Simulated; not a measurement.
# Barrier of one jump, In in AlGaN2

Theory: DFT PBE, scalar-relativistic, plane waves, PAW. (420 eV cutoff, 3×3×3 k-mesh, Gaussian smearing of 0.02 eV, collinear spin)

Host crystal, relaxed:

```cif
data_structure
_symmetry_space_group_name_H-M 'P 1'
_symmetry_Int_Tables_number 1
_cell_length_a 3.1683
_cell_length_b 3.1683
_cell_length_c 4.4631
_cell_angle_alpha 90.000
_cell_angle_beta 90.000
_cell_angle_gamma 90.000
_cell_volume 44.80
loop_
_atom_site_label
_atom_site_type_symbol
_atom_site_fract_x
_atom_site_fract_y
_atom_site_fract_z
_atom_site_occupancy
Al1 Al 0.50000 0.50000 0.50000 1
Ga1 Ga 0.00000 0.00000 0.00000 1
N1 N 0.50000 0.00000 0.73827 1
N2 N 0.00000 0.50000 0.26173 1
```

In a supercell of 16 host sites, In trades places with a neighbouring Al vacancy, moving 3.17 Å between the relaxed ends. Climbing-image nudged elastic band at fixed cell with images 0 (start) to 6 (end), the path measured over all atoms, converged to 0.05 eV/Å; the order of the saddle wasn't checked, and the small cell leaves errors of about a tenth of an eV.

Supercell rows in host cell vectors: 1 1 -1; -1 1 1; 1 -1 1. In was set at (0.500, 0.500, 0.500) of the host cell.

At the relaxed start In has 2 N at 2.07 Å, 2 N at 2.09 Å.

With moments and this functional the run may sit in a state above the lowest one. Starting moments were lost in some runs.

Q: How high is the barrier, and where does the atom pass?

A: 0.72 eV at image 2, where In has 1 N at 2.03 Å, 2 N at 2.17 Å, 2 N at 2.53 Å, 1 N at 2.70 Å, 2 Ga at 2.81 Å. An image lies below the start, so the start isn't the lowest place along this path.

Time and hardware: a run of the PBE path search behind this (15 atoms in its input) needed 33 min on 4 threads of AMD EPYC 9R45 (Zen 5), with a peak memory of 2.5 GiB. The command was `dft run input.yaml --threads 4 --pin off --max-ram 10240MiB --backend cpu --events-out ev --progress --plain --runs-dir out`. The machine was shared, so the time is rough. The program was a development build.
